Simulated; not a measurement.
Level of theory: DFT PBE, scalar-relativistic, plane waves, PAW. All cells share a 420 eV cutoff and Γ-centred k meshes spaced at most about 0.3 Å⁻¹ (2π included). No spin polarisation in the final relaxations.

All energies are static (0 K, no zero-point motion).

Two forms of MoWSe₄ were relaxed alike.

A.

```xyz
6
Lattice="3.3204 0.0000 0.0000 -1.6602 2.8756 0.0000 0.0000 0.0000 23.4987" Properties=species:S:1:pos:R:3 pbc="T T T"
Mo    1.6602    0.9585   12.6342
W     0.0000    1.9170   20.2201
Se    0.0000    1.9170   10.9655
Se    1.6602    0.9585   21.8983
Se    1.6602    0.9585   18.5417
Se    0.0000    1.9170   14.3030
```

B.

```xyz
6
Lattice="3.3208 0.0000 0.0000 -1.6604 2.8759 0.0000 0.0000 0.0000 15.1730" Properties=species:S:1:pos:R:3 pbc="T T T"
Mo    0.0000    0.0000    7.5865
W     0.0000    1.9172    0.0000
Se    0.0000    0.0000    1.6783
Se    0.0000    1.9172    5.9177
Se    0.0000    1.9172    9.2553
Se    0.0000    0.0000   13.4947
```

Problem. Which form is favoured at zero pressure, and by what margin per atom?

Solution. They are level within the accuracy (under 1 meV/atom apart). A has space group P3m1 (No. 156), 37.4 Å³/atom and a gap of 1.46 eV on its mesh; B has Mo and W ordered on 2H molybdenite sites, space group P-6m2 (No. 187), 24.2 Å³/atom and a gap of 1.22 eV. In A, around Mo lie 6 Se at 2.54 Å; W is surrounded by 6 Se at 2.55 Å; around Se on its first site lie 3 Mo at 2.54 Å; 3 more sites not described. In B, Mo has 6 Se at 2.54 Å; W is surrounded by 6 Se at 2.55 Å; Se on its first site is surrounded by 3 W at 2.55 Å; 1 more site not described. Origin: A is a Materials Project cell, relaxed; B is a Materials Project cell, relaxed.

Weakly bound directions are ill-defined at this level, which has no dispersion term (P3m1, P-6m2), and this can change margins and order among such cells. These runs have no spin–orbit coupling, which can matter for W. Kohn–Sham gaps at this level usually fall short of measured ones.

Timing: of two of the runs behind this (PBE cell relaxation; inputs of 6 atoms), the shorter took 5.4 min of wall time and the longer 13 min, on one thread of Arm Neoverse V2. Launch command: `dft run input.yaml --threads 1 --pin off --max-ram 2560MiB --backend cpu --events-out ev --progress --plain --runs-dir out`. The hosts were shared with other jobs. The program was a development build.
